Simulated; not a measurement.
## Pressure against volume: YN

```
Y N
1.0
     0.00000    2.44836    2.44836
     2.44836    0.00000    2.44836
     2.44836    2.44836    0.00000
Y N
1 1
Direct
  0.00000 0.00000 0.00000
  0.50000 0.50000 0.50000
```

Conventional cell: a = 4.897 Å, b = 4.897 Å, c = 4.897 Å, α = 90.00°, β = 90.00°, γ = 90.00°. Y (atom 1) is surrounded by 6 N at 2.45 Å. N (atom 2) is surrounded by 6 Y at 2.45 Å.

The cell is the one relaxed in the Materials Project (mp-2114), not relaxed further here; entries there can be hypothetical.

All numbers are computed: DFT, r2SCAN, all-electron LAPW, scalar-relativistic; DFT, r2SCAN, PAW with the program's default frozen-core files, scalar-relativistic.

For LAPW: a Γ-centred 13×13×13 k mesh, Fermi–Dirac smearing of 0.08 eV, basis error target 0.25 meV/atom, no spin polarisation. PAW takes a cutoff of 500 eV at this cell (files made with PBE, cores remade for this functional). The runs share mesh, smearing and spin set-up. Plane-wave (PAW) pressures include the program's estimate of the Pulay term.

The cell above is scaled evenly, with fractional coordinates and shape held.

Estimate the equilibrium volume and bulk modulus that full-potential LAPW gives for this fixed shape.

V0 = 14.67 Å³/atom, B0 = 169 GPa, B0′ = 4.2, from a third-order Birch–Murnaghan fit to these pressures:
```tsv
V/V(cell)	V (Å³/atom)	P, LAPW (GPa)	P, PAW (GPa)	gap on the k mesh, LAPW (eV)	free energy over the lowest listed, PAW (meV/atom)
0.9600	14.090	7.40	7.40	0.54	12.9
0.9800	14.383	3.45	3.45	0.58	3.0
1.0000	14.677	-0.11	-0.11	0.61	0.0
1.0200	14.970	-3.32	-3.32	0.64	3.2
1.0400	15.264	-6.21	-6.22	0.67	12.0
```

PAW's V0 lies 0.00 % from the all-electron value and its B0 0.1 %. Symmetry fixes shape and coordinates here, so this is the relaxed modulus.

Timing: 10 timed runs behind this (inputs of 2 atoms) took 6.6 to 44 s of wall time each (median 27 s), on one thread of Arm Neoverse V1. Launch command: `dft run input.yaml --threads 1 --pin off --max-ram 2048MiB --backend cpu --events-out ev --progress --plain --runs-dir out`. The hosts were shared with other jobs. The program was a development build.
